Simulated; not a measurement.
GaFe3 (Pm-3m): electronic heat capacity from the density of states

Level of theory: DFT PBE, scalar-relativistic, plane waves, PAW.

Cutoff 420 eV; k points 12×12×12 on the computed 4-atom cell (Γ-centred); Gaussian smearing, width 0.10 eV; collinear spin from starting moments -0.12 2.64 2.64 2.64 μB.

Relaxed cell: Pm-3m, a = 3.656 Å, b = 3.656 Å, c = 3.656 Å, α = 90.00°, β = 90.00°, γ = 90.00°, 4 atoms in the primitive cell. Whether it is the stable form of this composition wasn't checked.

The density of states at the Fermi level is 1.515 states/eV in the cell of 4 atoms (1 formula unit; both spins, tetrahedra on a 18×18×18 mesh). The run ends with a moment of 6.98 μB a cell (largest on a site 2.40 μB), and the figure is for this state; a paramagnetic sample can have a quite different one. Another magnetic order, if the compound takes it, can change N(E_F) and the shape of the cell a good deal.

Task: What Sommerfeld coefficient does this give?

Result: Per formula unit N(E_F) = 1.515 states/eV. γ = (π²/3) k_B² N(E_F) N_A = 2.357 mJ/(mol K²) per state/eV, so γ = 3.6 mJ/(mol K²), a mole of formula units. This is the bare band result: a measured γ of the same phase and magnetic order is as a rule larger by a factor 1 + λ from phonons and spin fluctuations. N(E_F) at one energy is sensitive to the mesh where the density of states has sharp peaks.

Only parallel moments were tried here.

Only this magnetic start was tried.

Run time: a run of the calculation behind this (4 atoms in its input, 2 SCF iterations) took 87 s on one thread of Arm Neoverse V1. Launch command: `dft run input.yaml --threads 1 --pin off --max-ram 2560MiB --backend cpu --events-out ev --progress --plain --runs-dir out`. The host was shared, and the program was a development build.
